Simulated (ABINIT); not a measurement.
Crystal: TaRu.

```
Ta Ru
1.0
     3.05300    0.00000    0.00000
     0.00000    3.05300    0.00000
     0.00000    0.00000    3.38900
Ta Ru
1 1
Direct
  0.50000 0.50000 0.50000
  0.00000 0.00000 0.00000
```

| Quantity | Value |
| --- | --- |
| Program | ABINIT 10.8.3 (patched build) |
| Task | relaxation of cell and atoms |
| Functional | PBEsol |
| Potentials or basis | PseudoDojo NC SR PBEsol v0.4.1 standard |
| Cutoff | 1143 eV |
| k mesh | 7 × 7 × 6 |
| Occupations | fermi-dirac, width 0.05 eV |
| Spin | no spin polarisation |

At the start: pressure -5.6 GPa; volume 15.79 Å³/atom.

Task: Where does the relaxation end?

Result: Over 7 steps the energy falls by 6.5 meV/atom and the volume is 15.46 Å³/atom (-2.1 %); space group P4/mmm (No. 123, to 0.05 Å).

Step by step:
| step | energy change (eV) | largest force (eV/Å) | pressure (GPa) | volume (Å³) |
| --- | --- | --- | --- | --- |
| 1 | 0.0000 | 0.0000 | -5.56 | 31.59 |
| 2 | -0.0117 | 0.0000 | -1.16 | 31.05 |
| 3 | -0.0126 | 0.0000 | 0.12 | 30.91 |
| 4 | -0.0128 | 0.0000 | 0.24 | 30.89 |
| 5 | -0.0130 | 0.0000 | 0.11 | 30.90 |
| 6 | -0.0130 | 0.0000 | 0.02 | 30.91 |
| 7 | -0.0130 | 0.0000 | 0.00 | 30.91 |

Final structure:
```xyz
2
Lattice="3.0405 0.0000 0.0000 0.0000 3.0405 0.0000 0.0000 0.0000 3.3440" Properties=species:S:1:pos:R:3 pbc="T T T"
Ta    1.5203    1.5203    1.6720
Ru    0.0000    0.0000    0.0000
```

The PBEsol cell relaxation behind this (2 atoms in its input) took 1.7 min of wall time on 4 MPI ranks of Intel Xeon 6975P-C (Granite Rapids). The command was `mpirun --bind-to none -np 4 abinit run.abi > log 2>&1`. The host was shared with other jobs, which can slow a run.
